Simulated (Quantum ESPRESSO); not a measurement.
# Ti4Ag in Quantum ESPRESSO: further runs, part 2 of 2

Quantum ESPRESSO 7.5. The steps go on from the part before.

### 4 Work function, RPBE+D3

pw.in reads:

```
&CONTROL
  calculation = 'scf'
  prefix = 'pwscf'
  outdir = './tmp'
  pseudo_dir = './pseudo'
  tprnfor = .true.
  disk_io = 'low'
/
&SYSTEM
  ibrav = 0
  celldm(1) = 8
  nat = 5
  ntyp = 2
  ecutwfc = 60
  ecutrho = 440
  nbnd = 45
  input_dft = 'rpbe'
  occupations = 'smearing'
  smearing = 'gaussian'
  degauss = 0.01469973
  vdw_corr = 'grimme-d3'
  dftd3_version = 3
/
&ELECTRONS
  conv_thr = 5d-09
  electron_maxstep = 150
  mixing_beta = 0.3
  mixing_mode = 'local-TF'
  tqr = .true.
/
ATOMIC_SPECIES
Ti    47.8670 ti_pbe_v1.4.uspp.F.UPF
Ag   107.8682 Ag_ONCV_PBE-1.0.oncvpsp.upf
CELL_PARAMETERS alat
  0.6957329650908   0.0000000000000   0.0000000000000
  0.0000000000000   0.6957329650908   0.0000000000000
  0.0000000000000   0.0000000000000   5.3781750782403
ATOMIC_POSITIONS crystal
Ti     0.5000000000    0.5000000000    0.3294088080
Ti     0.0000000000    0.0000000000    0.4109310593
Ag     0.5000000000    0.5000000000    0.5000000000
Ti     0.0000000000    0.0000000000    0.5890689407
Ti     0.5000000000    0.5000000000    0.6705911920
K_POINTS automatic
9 9 1 0 0 0
```

pp_density.in reads:

```
&INPUTPP
  prefix = 'pwscf'
  outdir = './tmp'
  filplot = 'density.dat'
  plot_num = 0
/
&PLOT
  nfile = 1
  filepp(1) = 'density.dat'
  iflag = 3
  output_format = 6
  fileout = 'density.cube'
/
```

pp_potential.in reads:

```
&INPUTPP
  prefix = 'pwscf'
  outdir = './tmp'
  filplot = 'potential.dat'
  plot_num = 11
/
&PLOT
  nfile = 1
  filepp(1) = 'potential.dat'
  iflag = 3
  output_format = 6
  fileout = 'potential.cube'
/
```

Potentials or basis: SSSP 1.3 efficiency PBE.

Run with:

```bash
OMP_NUM_THREADS=1 mpirun -n 2 pw.x -nk 2 -in pw.in > pw.out
OMP_NUM_THREADS=1 mpirun -n 1 pp.x -in pp_density.in > pp_density.out
OMP_NUM_THREADS=1 mpirun -n 1 pp.x -in pp_potential.in > pp_potential.out
```

pw.out:

```text
This program is part of the open-source Quantum ESPRESSO suite
     for quantum simulation of materials; please cite
         "P. Giannozzi et al., J. Phys.:Condens. Matter 21 395502 (2009);
         "P. Giannozzi et al., J. Phys.:Condens. Matter 29 465901 (2017);
         "P. Giannozzi et al., J. Chem. Phys. 152 154105 (2020);
     in publications or presentations arising from this work. More details at

     IMPORTANT: XC functional enforced from input :
     Exchange-correlation= RPBE
                           (   1   4  44   4   0   0   0)
     Any further DFT definition will be discarded
     Please, verify this is what you really want

     Message from routine setup:
     using ibrav=0 with symmetry is DISCOURAGED, use correct ibrav instead

     K-points division:     npool     =       2
     Subspace diagonalization in iterative solution of the eigenvalue problem:
     a serial algorithm will be used

     G-vector sticks info
     --------------------
     sticks:   dense  smooth     PW     G-vecs:    dense   smooth      PW
     Sum        1085     593    177               207923    83853   13715

     Using Slab Decomposition

     bravais-lattice index     =            0
     lattice parameter (alat)  =       8.0000  a.u.
     unit-cell volume          =    1332.8770 (a.u.)^3
     number of atoms/cell      =            5
     number of atomic types    =            2
     number of electrons       =        67.00
     number of Kohn-Sham states=           45
     kinetic-energy cutoff     =      60.0000  Ry
     charge density cutoff     =     440.0000  Ry
     scf convergence threshold =      5.0E-09
     mixing beta               =       0.3000
     number of iterations used =            8  local-TF  mixing
     Exchange-correlation= RPBE
                           (   1   4  44   4   0   0   0)

     celldm(1)=   8.000000  celldm(2)=   0.000000  celldm(3)=   0.000000
     celldm(4)=   0.000000  celldm(5)=   0.000000  celldm(6)=   0.000000

     crystal axes: (cart. coord. in units of alat)
               a(1) = (   0.695733   0.000000   0.000000 )
               a(2) = (   0.000000   0.695733   0.000000 )
[... 75 lines left out ...]
        k(    3) = (   0.0000000   0.3194073   0.0000000), wk =   0.0987654
        k(    4) = (   0.0000000   0.4791110   0.0000000), wk =   0.0987654
        k(    5) = (   0.0000000   0.6388147   0.0000000), wk =   0.0987654
        k(    6) = (   0.1597037   0.1597037   0.0000000), wk =   0.0987654
        k(    7) = (   0.1597037   0.3194073   0.0000000), wk =   0.1975309
        k(    8) = (   0.1597037   0.4791110   0.0000000), wk =   0.1975309
        k(    9) = (   0.1597037   0.6388147   0.0000000), wk =   0.1975309
        k(   10) = (   0.3194073   0.3194073   0.0000000), wk =   0.0987654
        k(   11) = (   0.3194073   0.4791110   0.0000000), wk =   0.1975309
        k(   12) = (   0.3194073   0.6388147   0.0000000), wk =   0.1975309
        k(   13) = (   0.4791110   0.4791110   0.0000000), wk =   0.0987654
        k(   14) = (   0.4791110   0.6388147   0.0000000), wk =   0.1975309
        k(   15) = (   0.6388147   0.6388147   0.0000000), wk =   0.0987654

     Dense  grid:   207923 G-vectors     FFT dimensions: (  40,  40, 288)

     Smooth grid:    83853 G-vectors     FFT dimensions: (  27,  27, 216)
     Real space treatment of Q(r)

     Check: negative core charge=   -0.000002

     Initializing real-space augmentation for DENSE grid
     Message from routine real_space_q:
     integrated real space q too different from target q
     Largest difference:   0.000090 for atom type # 1

     Initial potential from superposition of free atoms

     starting charge      62.9995, renormalised to      67.0000

     negative rho (up, down):  5.418E-03 0.000E+00
     Starting wfcs are   50 randomized atomic wfcs

     Self-consistent Calculation

     iteration #  1     ecut=    60.00 Ry     beta= 0.30
     Davidson diagonalization with overlap
     ethr =  1.00E-02,  avg # of iterations =  9.9

     negative rho (up, down):  5.419E-02 0.000E+00
[... 292 lines left out ...]
     iteration # 34     ecut=    60.00 Ry     beta= 0.30
     Davidson diagonalization with overlap
     ethr =  3.20E-11,  avg # of iterations =  1.9

     negative rho (up, down):  2.539E-03 0.000E+00

     End of self-consistent calculation

          k = 0.0000 0.0000 0.0000 ( 10483 PWs)   bands (ev):

   -88.3606 -52.7255 -52.7247 -52.5875 -52.5850 -51.8189 -51.8016 -51.8016
   -29.1148 -29.1121 -28.8130 -28.8130 -28.8129 -28.8129 -28.7275 -28.7219
   -28.6177 -28.6177 -28.6175 -28.6175  -2.4927  -1.7731  -1.4616  -0.6192
    -0.2912  -0.2912   0.2210   0.5812   1.4143   2.8192   2.8871   3.0743
     4.2428   4.4728   4.5842   4.6629   5.3664   5.3664   5.4839   5.4839
     5.8541   6.5664   6.5799   6.7520   6.9655
[... 120 lines left out ...]
   -88.3524 -52.6188 -52.6188 -52.5579 -52.5576 -51.8607 -51.8606 -51.8113
   -29.1342 -29.1340 -29.1309 -29.1306 -28.9247 -28.9247 -28.8398 -28.8388
   -28.8284 -28.8280 -28.7748 -28.7707  -1.8473  -1.3062  -1.2961  -0.6096
     0.6881   2.2951   2.5680   2.5732   2.7994   3.0424   3.0999   3.3662
     3.3932   4.5467   4.8512   6.0000   6.1233   6.5643   6.5889   6.6716
     6.8169   6.8510   7.1087   7.3177   7.6908

     the Fermi energy is     4.3447 ev

!    total energy              =    -764.69166500 Ry
     estimated scf accuracy    <          3.2E-09 Ry
     smearing contrib. (-TS)   =      -0.00863920 Ry
     internal energy E=F+TS    =    -764.68302579 Ry

     The total energy is F=E-TS. E is the sum of the following terms:
     one-electron contribution =   -4950.28282999 Ry
     hartree contribution      =    2474.41694860 Ry
     xc contribution           =     -99.39113857 Ry
     ewald contribution        =    1810.78837720 Ry
     DFT-D3 Dispersion         =      -0.21438304 Ry

     convergence has been achieved in  34 iterations

     negative rho (up, down):  2.539E-03 0.000E+00

     Forces acting on atoms (cartesian axes, Ry/au):

     atom    1 type  1   force =     0.00000000    0.00000000    0.01534904
     atom    2 type  1   force =     0.00000000    0.00000000   -0.02922810
     atom    3 type  2   force =     0.00000000    0.00000000    0.00000000
     atom    4 type  1   force =     0.00000000    0.00000000    0.02922810
     atom    5 type  1   force =     0.00000000    0.00000000   -0.01534904

     Total force =     0.046688     Total SCF correction =     0.000108

=------------------------------------------------------------------------------=
   JOB DONE.
=------------------------------------------------------------------------------=
```

pp_density.out:

```text
This program is part of the open-source Quantum ESPRESSO suite
     for quantum simulation of materials; please cite
         "P. Giannozzi et al., J. Phys.:Condens. Matter 21 395502 (2009);
         "P. Giannozzi et al., J. Phys.:Condens. Matter 29 465901 (2017);
         "P. Giannozzi et al., J. Chem. Phys. 152 154105 (2020);
     in publications or presentations arising from this work. More details at

     IMPORTANT: XC functional enforced from input :
     Exchange-correlation= RPBE
                           (   1   4  44   4   0   0   0)
     Any further DFT definition will be discarded
     Please, verify this is what you really want

     G-vector sticks info
     --------------------
     sticks:   dense  smooth     PW     G-vecs:    dense   smooth      PW
     Sum        1085     593    177               207923    83853   13715

     Using Slab Decomposition

     Check: negative core charge=   -0.000002

     Initializing real-space augmentation for DENSE grid
     Message from routine real_space_q:
     integrated real space q too different from target q
     Largest difference:   0.000090 for atom type # 1

     negative rho (up, down):  2.539E-03 0.000E+00

     Calling punch_plot, plot_num =   0
     Writing data to file  density.dat
     Reading data from file  density.dat

     Writing data to be plotted to file density.cube
     Plot Type: 3D                     Output format: Gaussian cube

=------------------------------------------------------------------------------=
   JOB DONE.
=------------------------------------------------------------------------------=
```

pp_potential.out:

```text
This program is part of the open-source Quantum ESPRESSO suite
     for quantum simulation of materials; please cite
         "P. Giannozzi et al., J. Phys.:Condens. Matter 21 395502 (2009);
         "P. Giannozzi et al., J. Phys.:Condens. Matter 29 465901 (2017);
         "P. Giannozzi et al., J. Chem. Phys. 152 154105 (2020);
     in publications or presentations arising from this work. More details at

     IMPORTANT: XC functional enforced from input :
     Exchange-correlation= RPBE
                           (   1   4  44   4   0   0   0)
     Any further DFT definition will be discarded
     Please, verify this is what you really want

     G-vector sticks info
     --------------------
     sticks:   dense  smooth     PW     G-vecs:    dense   smooth      PW
     Sum        1085     593    177               207923    83853   13715

     Using Slab Decomposition

     Check: negative core charge=   -0.000002

     Initializing real-space augmentation for DENSE grid
     Message from routine real_space_q:
     integrated real space q too different from target q
     Largest difference:   0.000090 for atom type # 1

     negative rho (up, down):  2.539E-03 0.000E+00

     Calling punch_plot, plot_num =  11
     Writing data to file  potential.dat
     Reading data from file  potential.dat

     Writing data to be plotted to file potential.cube
     Plot Type: 3D                     Output format: Gaussian cube

=------------------------------------------------------------------------------=
   JOB DONE.
=------------------------------------------------------------------------------=
```

Run time: 3.3 min. Hardware: 2 MPI ranks of Arm Neoverse V2, shared host; peak memory 0.64 GiB.

What came out:

| Item | Value |
| --- | --- |
| Free energy | -10404.1601 eV |
| Largest force | 0.751 eV/Å |
| Band gap on the k mesh | none (metal or under the smearing width) |
| Work function of the upper face | 3.84 eV |
| Work function of the lower face | 3.84 eV |

Forces on the atoms (eV/Å):
```
Ti   0.000  0.000  0.395
Ti   0.000  0.000 -0.751
Ag   0.000  0.000  0.000
Ti   0.000  0.000  0.751
Ti   0.000  0.000 -0.395
```

Levels at points of the mesh, in eV from the Fermi level:
```tsv
k point	band 30	band 31	band 32	band 33	band 34	band 35	band 36	band 37	band 38	band 39
(0.00, 0.00, 0.00)	-1.53	-1.46	-1.27	-0.10	0.13	0.24	0.32	1.02	1.02	1.14
```

Caveat: the potentials were made for another functional, which shifts forces and pressure; real space augmentation costs some meV and hundredths of eV per Å.

### 5 Overview

| task | level | potentials or basis | cutoff (eV) | smearing | form of the LDA correlation | real-space augmentation (tqr) | dos occupations | gap on the mesh (eV) | largest force (eV/Å) | work function (eV) |
| --- | --- | --- | --- | --- | --- | --- | --- | --- | --- | --- |
| band structure | PBE+D3(BJ) | PseudoDojo 0.4.1 SR PBE standard | 1143 | gaussian 0.1 eV | - | - | - | none | 0.46 | 3.98 |
| projected density of states | LDA | GBRV 1.5 LDA | 680 | methfessel-paxton 0.05 eV | PZ81 | yes | tetrahedra_opt | none | 0.83 | 4.26 |
| work function | RPBE+D3 | SSSP 1.3 efficiency PBE | 816 | gaussian 0.2 eV | - | yes | - | none | 0.75 | 3.84 |

Alike in all rows: no spin polarisation; cell as given; k mesh 9 × 9 × 1.

Caveats: real space augmentation costs some meV and hundredths of eV per Å (some runs); the potentials were made for another functional, which shifts forces and pressure (some runs).

Total energies depend on the potentials used, so only differences within one code and one set of settings carry meaning.
